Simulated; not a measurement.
# Ga2CoS4 (I-4): further runs, part 2 of 2

Earlier steps stand in the parts before.

### 3 Single point, RPBE+U, collinear spin, ferromagnetic start

File input.yaml:

```yaml
crystal:
  lattice:
    - [-2.645994, 2.645994, 5.256855]
    - [2.645994, -2.645994, 5.256855]
    - [2.645994, 2.645994, -5.256855]
  atoms:
    - { symbol: Ga, position: [0.25, 0.75, 0.5] }
    - { symbol: Ga, position: [0.5, 0.5, 0.0] }
    - { symbol: Co, position: [0.0, 0.0, 0.0], spin: 2.0 }
    - { symbol: S, position: [0.632808, 0.125131, 0.011471] }
    - { symbol: S, position: [0.378663, 0.367192, 0.492323] }
    - { symbol: S, position: [0.874869, 0.88634, 0.507677] }
    - { symbol: S, position: [0.11366, 0.621337, 0.988529] }
hamiltonian:
  xc: rpbe
  pseudopotentials: { kind: paw }
  hubbard:
    sites: [{ species: Co, l: d, u_eff: 5.0 }]
    projectors: all-electron-atomic
    double_counting: amf
magnetization:
  spin_polarized: true
kpoints:
  mp_grid: { grid: [7, 7, 7] }
scf:
  occupations: { method: fermi_dirac, width: 0.05 }
output:
  forces: true
  stress: true
  eigenvalues: true
```

Potentials or basis: built-in PAW.

Launch:

```
> dft run input.yaml --threads 4 --pin off --max-ram 10240MiB --backend cpu --events-out ev --progress --plain --runs-dir out
```

The program printed:

```text
Warning: RAYON_NUM_THREADS=4 ignored (pool sized by the plan → 4); use --threads N
Ga: projections on atomic orbitals take those of the free atom [Ar] 3d10 4s2 4p1, of charge +0.00 (hamiltonian.pseudopotentials.projection_atoms); the dataset's partial waves leave at most 1.1e-6 of an orbital's norm unspanned inside its sphere
Co: projections on atomic orbitals take those of the free atom [Ne] 3s2 3p6 3d7 4s2, of charge +0.00 (hamiltonian.pseudopotentials.projection_atoms); the dataset's partial waves leave at most 1.4e-6 of an orbital's norm unspanned inside its sphere
S: projections on atomic orbitals take those of the free atom [Ne] 3s2 3p4, of charge +0.00 (hamiltonian.pseudopotentials.projection_atoms); the dataset's partial waves leave at most 1.6e-7 of an orbital's norm unspanned inside its sphere
[... 118 lines left out ...]
  k-point 1 ↑: bands = ["-91.2007", "-54.4306", "-54.3661", "-54.3661", "-8.6514", "-8.6464", "-8.6373", "-8.4658", "-8.4572", "-8.4439", "-8.4140", "-8.4001", "-8.3660", "-8.3358", "-7.4817", "-5.7917", "-5.7612", "-5.6829", "-0.7102", "0.4956", "1.5517", "1.7525", "1.8369", "2.0363", "2.2753", "2.6715", "3.0650", "3.1298", "3.4817", "3.8995", "4.2594", "4.5725", "5.2783", "5.7506", "5.9654", "8.7783", "9.4838", "10.1010", "11.1948", "11.3172", "11.9112", "12.0452"]
  k-point 2 ↑: bands = ["-91.2007", "-54.4306", "-54.3661", "-54.3661", "-8.6616", "-8.6526", "-8.6227", "-8.4985", "-8.4615", "-8.4472", "-8.4123", "-8.3963", "-8.3646", "-8.3359", "-7.1156", "-6.0317", "-5.9217", "-5.7253", "-0.5364", "0.1693", "1.3523", "1.6807", "1.7533", "2.0292", "2.1598", "2.8178", "3.1242", "3.5588", "3.7131", "4.0752", "4.4836", "4.7628", "4.9560", "5.3214", "5.8594", "9.1695", "9.5092", "10.6768", "11.2848", "11.6930", "11.9278", "12.1723"]
  k-point 51 ↓: bands = ["-88.2509", "-51.5110", "-51.4666", "-51.4666", "-8.6409", "-8.6357", "-8.5788", "-8.5517", "-8.4273", "-8.4227", "-8.4090", "-8.3986", "-8.3584", "-8.3299", "-6.6980", "-6.5913", "-5.7019", "-5.5918", "-0.1086", "0.0352", "2.1140", "2.4116", "2.5895", "3.0128", "3.0776", "3.2236", "3.5812", "3.7848", "3.9201", "4.1307", "4.8700", "4.9065", "7.7697", "7.8488", "8.0444", "9.1828", "9.3489", "9.8284", "9.9877", "10.7689", "11.2776", "12.0344"]
Occupation matrices written to <dir>
```

It took 4.6 min on 4 threads of Arm Neoverse N1, shared host; peak memory 4.7 GiB.

Results:

```yaml
Free_energy: -16335.8159 eV
Pressure: 4.4 GPa
Largest_force: 0.717 eV/Å
Band_gap_on_the_k_mesh: 1.65 eV, indirect (least direct gap 1.80 eV)
Net_moment: 3.00 μB per cell
Absolute_moment: 3.02 μB per cell
Site_moments: Ga +0.01; Co +2.40; S +0.04 μB
```

Forces on the atoms (eV/Å):
```
Ga   0.000  0.000  0.000
Ga   0.000  0.000  0.000
Co   0.000  0.000  0.000
S    0.429 -0.410 -0.403
S    0.410  0.429  0.403
S   -0.410 -0.429  0.403
S   -0.429  0.410 -0.403
```

Eigenvalues of the final occupation matrices:
```
  site  spin  trace               eigenvalues
site 1     1   4.95  0.99 0.99 0.99 0.99 0.99
site 1     2   2.60  0.20 0.20 0.22 0.99 0.99
```

Caveat: the magnetic or orbital state may not be the lowest; odd divisions of the mesh miss points on the zone boundary, where band edges often lie, so the gap on the mesh can be too wide; a cell with one magnetic atom can't hold antiferromagnetic order, which such compounds often take; the PAW data sets come from PBE, with cores solved anew for the run's functional, which leaves a small shift of forces and pressure.

### 4 Band structure, LDA+U, collinear spin, ferromagnetic start (atoms moved at random, drawn with an rms of 0.02 Å)

File input.yaml:

```yaml
crystal:
  lattice:
    - [-2.645994, 2.645994, 5.256855]
    - [2.645994, -2.645994, 5.256855]
    - [2.645994, 2.645994, -5.256855]
  atoms:
    - { symbol: Ga, position_ang: [2.658792673, 0.01577277, 2.630493444] }
    - { symbol: Ga, position_ang: [-0.002979389, 0.013812089, 5.249201019] }
    - { symbol: Co, spin: 2.0, position_ang: [-0.008374571, -0.022916954, 0.005493413] }
    - { symbol: S, position_ang: [-1.29757429, 1.35933179, 3.925409279] }
    - { symbol: S, position_ang: [1.272908334, 1.347848176, 1.341444259] }
    - { symbol: S, position_ang: [1.37404087, 1.302731332, 6.586970736] }
    - { symbol: S, position_ang: [3.937829129, 1.28047323, -1.336034955] }
hamiltonian:
  xc: lda
  pseudopotentials: { kind: paw }
  hubbard:
    sites: [{ species: Co, l: d, u_eff: 6.2 }]
    projectors: atomic
    double_counting: fll
magnetization:
  spin_polarized: true
kpoints:
  mp_grid: { grid: [2, 2, 2] }
  band_path:
    path:
      - [[0.0, 0.0, 0.0], [0.0, 0.0, 0.5], [-0.1266764017, 0.1266764017, 0.5], [-0.3133382008, 0.3133382008, 0.3133382008], [0.0, 0.0, 0.0], [0.5, 0.5, -0.5], [0.3133382008, 0.6866617992, -0.3133382008], [0.0, 0.5, 0.0], [0.25, 0.25, 0.25], [0.5, 0.5, -0.1266764017], [0.5, 0.5, -0.5]]
      - [[0.0, 0.0, 0.5], [0.25, 0.25, 0.25]]
    npoints: 10
scf:
  occupations: { method: fermi_dirac, width: 0.15 }
  n_extra_bands: 17
  lower_state_search: standard
output:
  forces: true
  stress: true
  eigenvalues: true
  fatbands: true
  write_density: true
  write_potential: true
  elf: true
  volumetric_format: npy
basis:
  xc_grid: 1
```

Launch:

```
> dft run input.yaml --threads 4 --pin off --max-ram 10240MiB --backend cpu --events-out ev --progress --plain --runs-dir out
```

Wall time 1.7 min (4 threads of Arm Neoverse N1, shared host); peak memory 1.3 GiB.

These settings aren't checked as converged (typed here: scf.lower_state_search = standard; basis.xc_grid = 1; kpoints.mp_grid.grid = 2 × 2 × 2): the numbers below hold their error.

What came out:

- Free energy: -15955.7790 eV
- Pressure: -3.2 GPa
- Largest force: 0.732 eV/Å
- Band gap on the k mesh: 1.55 eV, indirect (least direct gap 1.67 eV)
- Band gap along the path: 1.43 eV, indirect (least direct gap 1.64 eV)
- Net moment: 2.99 μB per cell
- Absolute moment: 3.01 μB per cell
- Site moments: Ga +0.01; Co +2.41; S +0.05 μB

Caveat: the k mesh is coarse (spacing up to 0.84 Å⁻¹), so the values aren't converged; the magnetic or orbital state may not be the lowest; the k mesh misses the band edges, so the gap on the mesh is wider than the one along the path; a cell with one magnetic atom can't hold antiferromagnetic order, which such compounds often take; the PAW data sets come from PBE, with cores solved anew for the run's functional, which leaves a small shift of forces and pressure.
